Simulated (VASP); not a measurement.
# LiGaO2 (Pna2_1) in VASP: single point with LDA

Aim: the single point of LiGaO2 with LDA.

Program: VASP 6.6.1. These are calculated values, not measurements. Logs are shortened: lines on timing, memory, paths and dates and some standing lists are left out, and cuts for length are marked.

### Step 1. The cell of the first run

It takes space group Pna2_1 (No. 33, orthorhombic). Conventional cell: a = 5.395 Å, b = 6.367 Å, c = 5.005 Å, α = 90.00°, β = 90.00°, γ = 90.00°. Li (site symmetry 1) has 4 O at 1.92 to 2.02 Å within 2.5 Å. Within 2.4 Å of Ga (site symmetry 1) lie 4 O at 1.83 to 1.85 Å. O (site symmetry 1) has 2 Ga at 1.84 to 1.85 Å and 2 Li at 1.97 to 2.02 Å within 2.4 Å. O (site symmetry 1) has 2 Ga at 1.83 to 1.85 Å and 2 Li at 1.92 to 2.02 Å within 2.4 Å.

### Step 2. Single point, LDA

INCAR

```
SYSTEM = LiGaO2
PREC     = Accurate       ! precision mode
ENCUT    = 750            ! plane-wave cutoff, eV
EDIFF    = 1E-6           ! SCF threshold, eV
ISMEAR   = 0              ! smearing method
SIGMA    = 0.01           ! smearing width, eV
LREAL    = .FALSE.        ! projectors in reciprocal space
LASPH    = .TRUE.         ! aspherical terms in the spheres
NELM     = 120            ! most SCF steps
ALGO     = Normal         ! electronic algorithm
ISIF     = 2              ! what is computed and relaxed
LWAVE    = .FALSE.        ! write WAVECAR
LCHARG   = .FALSE.        ! write CHGCAR
GGA      = CA             ! functional
NBANDS   = 70             ! bands
GGA_COMPAT= .FALSE.
```

KPOINTS

```
Automatic mesh
0
G
  4 4 6
  0 0 0
```

POSCAR

```
LiGaO2
1.0
    5.3950000000      0.0000000000      0.0000000000
    0.0000000000      6.3670000000      0.0000000000
    0.0000000000      0.0000000000      5.0050000000
Li Ga O
4 4 8
Direct
    0.4180000000      0.1280000000      0.5100000000
    0.5820000000      0.8720000000      0.0100000000
    0.0820000000      0.6280000000      0.0100000000
    0.9180000000      0.3720000000      0.5100000000
    0.0822600000      0.1262700000      0.0000000000
    0.9177400000      0.8737300000      0.5000000000
    0.4177400000      0.6262700000      0.5000000000
    0.5822600000      0.3737300000      0.0000000000
    0.0682000000      0.1117000000      0.3695000000
    0.9318000000      0.8883000000      0.8695000000
    0.4318000000      0.6117000000      0.8695000000
    0.5682000000      0.3883000000      0.3695000000
    0.4069000000      0.1376000000      0.8937000000
    0.5931000000      0.8624000000      0.3937000000
    0.0931000000      0.6376000000      0.3937000000
    0.9069000000      0.3624000000      0.8937000000
```

Potentials or basis: VASP PAW LDA potentials, release 64 (Li_sv, Ga_d, O).

The run is started by

```console
> cat potpaw_LDA.64/Li_sv/POTCAR potpaw_LDA.64/Ga_d/POTCAR potpaw_LDA.64/O/POTCAR > POTCAR
> mpirun -np 1 vasp_std > vasp.out
```

OUTCAR:

```text
SYSTEM = LiGaO2
   PREC = Accurate
   ENCUT = 750
   EDIFF = 1E-6
   ISMEAR = 0
   LREAL = .FALSE.
   LASPH = .TRUE.
   NELM = 120
   ISIF = 2
   GGA = CA

 ion  position               nearest neighbor table
   1  0.418  0.128  0.510-  13 1.92  12 1.97   9 2.02  14 2.02
   2  0.582  0.872  0.010-  14 1.92  11 1.97  10 2.02  13 2.02
   3  0.082  0.628  0.010-  15 1.92  10 1.97  11 2.02  16 2.02
   4  0.918  0.372  0.510-  16 1.92   9 1.97  12 2.02  15 2.02
   5  0.082  0.126  0.000-  13 1.83  10 1.84   9 1.85  16 1.85
   6  0.918  0.874  0.500-  14 1.83   9 1.84  10 1.85  15 1.85
[... 8 lines left out ...]
  15  0.093  0.638  0.394-   7 1.83   6 1.85   3 1.92   4 2.02
  16  0.907  0.362  0.894-   8 1.83   5 1.85   4 1.92   3 2.02

  LATTYP: Found a simple orthorhombic cell.
 ALAT       =     5.0050000000
 B/A-ratio  =     1.0779220779
 C/A-ratio  =     1.2721278721

  Lattice vectors:

 A1 = (   0.0000000000,   0.0000000000,   5.0050000000)
 A2 = (   5.3950000000,   0.0000000000,   0.0000000000)
 A3 = (   0.0000000000,   6.3670000000,   0.0000000000)

Analysis of symmetry for initial positions (statically):
=====================================================================
 Subroutine PRICEL returns:
 Original cell was already a primitive cell.

 Routine SETGRP: Setting up the symmetry group for a
 simple orthorhombic supercell.

 Subroutine GETGRP returns: Found  4 space group operations
 (whereof  1 operations were pure point group operations)
 out of a pool of  8 trial point group operations.

The static configuration has the point symmetry C_1 .
 The point group associated with its full space group is C_2v.

Analysis of symmetry for dynamics (positions and initial velocities):
=====================================================================
 Subroutine PRICEL returns:
 Original cell was already a primitive cell.

 Routine SETGRP: Setting up the symmetry group for a
 simple orthorhombic supercell.

 Subroutine GETGRP returns: Found  4 space group operations
 (whereof  1 operations were pure point group operations)
 out of a pool of  8 trial point group operations.

The dynamic configuration has the point symmetry C_1 .
 The point group associated with its full space group is C_2v.

 Subroutine INISYM returns: Found  4 space group operations
 (whereof  1 operations are pure point group operations),
 and found     1 'primitive' translations

----------------------------------------------------------------------------------------

                                     Primitive cell

  volume of cell :     171.9216

  direct lattice vectors                    reciprocal lattice vectors
     5.395000000  0.000000000  0.000000000     0.185356812  0.000000000  0.000000000
     0.000000000  6.367000000  0.000000000     0.000000000  0.157059840  0.000000000
     0.000000000  0.000000000  5.005000000     0.000000000  0.000000000  0.199800200

  length of vectors
     5.395000000  6.367000000  5.005000000     0.185356812  0.157059840  0.199800200

  position of ions in fractional coordinates (direct lattice)
     0.418000000  0.128000000  0.510000000
     0.582000000  0.872000000  0.010000000
     0.082000000  0.628000000  0.010000000
     0.918000000  0.372000000  0.510000000
     0.082260000  0.126270000  0.000000000
     0.917740000  0.873730000  0.500000000
[... 8 lines left out ...]
     0.093100000  0.637600000  0.393700000
     0.906900000  0.362400000  0.893700000

  ion indices of the primitive-cell ions
   primitive index   ion index
                 1           1
                 2           2
                 3           3
                 4           4
                 5           5
                 6           6
[... 8 lines left out ...]
                15          15
                16          16

----------------------------------------------------------------------------------------

 KPOINTS: Automatic mesh

Automatic generation of k-mesh.
 Grid dimensions read from file:
 generate k-points for:    4    4    6

 Generating k-lattice:

  Cartesian coordinates                     Fractional coordinates (reciprocal lattice)
     0.046339203  0.000000000  0.000000000     0.250000000  0.000000000  0.000000000
     0.000000000  0.039264960  0.000000000     0.000000000  0.250000000  0.000000000
     0.000000000  0.000000000  0.033300033     0.000000000  0.000000000  0.166666667

  Length of vectors
     0.046339203  0.039264960  0.033300033

  Shift w.r.t. Gamma in fractional coordinates (k-lattice)
     0.000000000  0.000000000  0.000000000

 Subroutine IBZKPT returns following result:
 ===========================================

 Found     36 irreducible k-points:

 Following reciprocal coordinates:
            Coordinates               Weight
  0.000000  0.000000  0.000000      1.000000
  0.250000  0.000000  0.000000      2.000000
  0.500000  0.000000  0.000000      1.000000
  0.000000  0.250000  0.000000      2.000000
  0.250000  0.250000  0.000000      4.000000
  0.500000  0.250000  0.000000      2.000000
[... 16 lines left out ...]
  0.250000  0.250000  0.333333      8.000000
  0.500000  0.250000  0.333333      4.000000
 [... further k-points ...]
   k-points           NKPTS =     36   k-points in BZ     NKDIM =     36   number of bands    NBANDS=     70
   number of dos      NEDOS =    301   number of ions     NIONS =     16
   total plane-waves  NPLWV = 138240
   dimension x,y,z NGX =    48 NGY =   60 NGZ =   48
   dimension x,y,z NGXF=    96 NGYF=  120 NGZF=   96
   ions per type =               4   4   8
   NGX,Y,Z   is equivalent  to a cutoff of  14.79, 15.67, 15.94 a.u.
   NGXF,Y,Z  is equivalent  to a cutoff of  29.58, 31.33, 31.89 a.u.
 SYSTEM =  LiGaO2
   PREC   = accura    normal or accurate (medium, high low for compatibility)
   ISTART =      0    job   : 0-new  1-cont  2-samecut
   ICHARG =      2    charge: 1-file 2-atom 10-const
   ISPIN  =      1    spin polarized calculation?
   LNONCOLLINEAR =      F non collinear calculations
   LSORBIT =      F    spin-orbit coupling
   LASPH  =      T    aspherical Exc in radial PAW
   ENCUT  =  750.0 eV  55.12 Ry    7.42 a.u.  12.05 14.22 11.18*2*pi/ulx,y,z
   NELM   =    120;   NELMIN=  2; NELMDL= -5     # of ELM steps
   EDIFF  = 0.1E-05   stopping-criterion for ELM
   LREAL  =      F    real-space projection
[... 7 lines left out ...]
   TEBEG  =    0.0;   TEEND  =   0.0 temperature during run
   PSTRESS=    0.0 pullay stress
   NELECT =     112.0000    total number of electrons
   NUPDOWN=      -1.0000    fix difference up-down
   EMIN   =  10.00;   EMAX   =-10.00  energy-range for DOS
   EFERMI =   0.00;   METHOD = LEGACY
   ISMEAR =     0;   SIGMA  =   0.01  broadening in eV -4-tet -1-fermi 0-gaus
   EFERMI_NEDOS =   21; number of points for ismear=-14 and -15
   IALGO  =     38    algorithm
   IMIX   =      4    mixing-type and parameters
     AMIX     =   0.40;   BMIX     =  1.00
     AMIX_MAG =   1.60;   BMIX_MAG =  1.00
  volume/ion in A,a.u.               =      10.75        72.51
  Fermi-wavevector in a.u.,A,eV,Ry     =   1.419180  2.681861 27.403098  2.014071
  Thomas-Fermi vector in A             =   2.540227
   LORBIT       =      0    0 simple, 1 ext, 2 COOP (PROOUT), +10 PAW based schemes
   GGA     = CA    functional components
   LHFCALC =     F    Hartree Fock is set to
   AEXX    =    0.0000 exact exchange contribution
   IVDW    =     0    specifies the selected vdW correction
   LEPSILON=     F    determine dielectric tensor
   LRPA    =     F    only Hartree local field effects (RPA)
 non-spin polarized calculation
 Gauss-broadening in eV      SIGMA  =   0.01
  energy-cutoff  :      750.00
  volume of cell :      171.92
 maximum number of plane-waves:      8064
   NGX = 25   NGY = 29   NGZ = 23

 number of electron     111.9999995 magnetization

 Free energy of the ion-electron system (eV)
  ---------------------------------------------------
  ext. energy  EPLUGINS =         0.00000000
  ---------------------------------------------------
  free energy    TOTEN  =      -101.95575745 eV

  energy without entropy =     -101.95575745  energy(sigma->0) =     -101.95575745

 E-fermi :   1.4675     XC(G=0): -10.8856

 val. band max:        1.4119987901   @ k =   0.0000   0.0000   0.0000
 cond. band min:       4.7676160376   @ k =   0.0000   0.0000   0.0000
 fundamental gap:      3.3556172476
 Fermi energy:         1.4674822867

 k-point     1 :       0.0000    0.0000    0.0000
  band No.  band energies     occupation
      1     -39.4323      2.00000
      2     -39.4237      2.00000
      3     -39.4234      2.00000
      4     -39.4151      2.00000
      5     -15.7681      2.00000
      6     -15.2096      2.00000
[... 60 lines left out ...]
     67      11.5541      0.00000
     68      12.3499      0.00000

 k-point     2 :       0.2500    0.0000    0.0000
  band No.  band energies     occupation
      1     -39.4310      2.00000
      2     -39.4249      2.00000
      3     -39.4222      2.00000
      4     -39.4163      2.00000
      5     -15.6816      2.00000
      6     -15.2499      2.00000
[... 60 lines left out ...]
     67      11.2461      0.00000
     68      12.1128      0.00000

 k-point     3 :       0.5000    0.0000    0.0000
  band No.  band energies     occupation
      1     -39.4280      2.00000
      2     -39.4280      2.00000
      3     -39.4193      2.00000
      4     -39.4193      2.00000
      5     -15.4672      2.00000
      6     -15.4672      2.00000
[... 1480 lines left out ...]
     67      11.3473      0.00000
     68      11.9040      0.00000

 k-point    24 :       0.5000    0.2500    0.3333
  band No.  band energies     occupation
      1     -39.4258      2.00000
      2     -39.4258      2.00000
      3     -39.4214      2.00000
      4     -39.4214      2.00000
      5     -15.3165      2.00000
      6     -15.3147      2.00000
[... 60 lines left out ...]
     67      11.4305      0.00000
     68      11.4383      0.00000

 [... further k-points ...]

 [bands above 68 left out]

------------------------ aborting loop because EDIFF is reached ----------------------------------------

  FORCE on cell =-STRESS in cart. coord.  units (eV):
  Direction    XX          YY          ZZ          XY          YZ          ZX
  --------------------------------------------------------------------------------------
  -------------------------------------------------------------------------------------
  Total       -2.5595519     -3.2679306     -2.3036926      0.0000000      0.0000000      0.0000000
  in kB      -23.8530622    -30.4546089    -21.4686496      0.0000000      0.0000000      0.0000000
  external PRESSURE =     -25.2587736 kB  Pullay stress =       0.0000000 kB

 VOLUME and BASIS-vectors are now :
 -----------------------------------------------------------------------------
  energy-cutoff  :      750.00
  volume of cell :      171.92
      direct lattice vectors                 reciprocal lattice vectors
     5.395000000  0.000000000  0.000000000     0.185356812  0.000000000  0.000000000
     0.000000000  6.367000000  0.000000000     0.000000000  0.157059840  0.000000000
     0.000000000  0.000000000  5.005000000     0.000000000  0.000000000  0.199800200

 POSITION                                       TOTAL-FORCE (eV/Angst)
 -----------------------------------------------------------------------------------
      2.25511      0.81498      2.55255        -0.011702     -0.085555     -0.262868
      3.13989      5.55202      0.05005         0.011702      0.085555     -0.262868
      0.44239      3.99848      0.05005         0.011702     -0.085555     -0.262868
      4.95261      2.36852      2.55255        -0.011702      0.085555     -0.262868
      0.44379      0.80396      0.00000        -0.117284      0.073128      0.186047
      4.95121      5.56304      2.50250         0.117284     -0.073128      0.186047
[... 8 lines left out ...]
      0.50227      4.05960      1.97047        -0.218258     -0.029659     -0.042834
      4.89273      2.30740      4.47297         0.218258      0.029659     -0.042834
 -----------------------------------------------------------------------------------
    total drift:                                0.000000      0.000000     -0.001614

  FREE ENERGIE OF THE ION-ELECTRON SYSTEM (eV)
  ---------------------------------------------------
  free  energy   TOTEN  =      -101.9557574490 eV

  energy  without entropy=     -101.9557574490  energy(sigma->0) =     -101.95575745
```

Wall time 9 min (1 thread of Intel Xeon 6975P-C (Granite Rapids), shared host); peak memory 0.64 GiB.

Results:

```yaml
Free_energy: -101.9558 eV
Pressure: -2.5 GPa
Largest_force: 0.277 eV/Å
Band_gap_on_the_k_mesh: 3.36 eV, direct
```

Forces on the atoms (eV/Å):
```
Li  -0.012 -0.086 -0.263
Li   0.012  0.086 -0.263
Li   0.012 -0.086 -0.263
Li  -0.012  0.086 -0.263
Ga  -0.117  0.073  0.186
Ga   0.117 -0.073  0.186
Ga   0.117  0.073  0.186
Ga  -0.117 -0.073  0.186
O    0.106  0.160  0.120
O   -0.106 -0.160  0.120
O   -0.106  0.160  0.120
O    0.106 -0.160  0.120
O    0.218 -0.030 -0.043
O   -0.218  0.030 -0.043
O   -0.218 -0.030 -0.043
O    0.218  0.030 -0.043
```

A k mesh can miss the band edges.
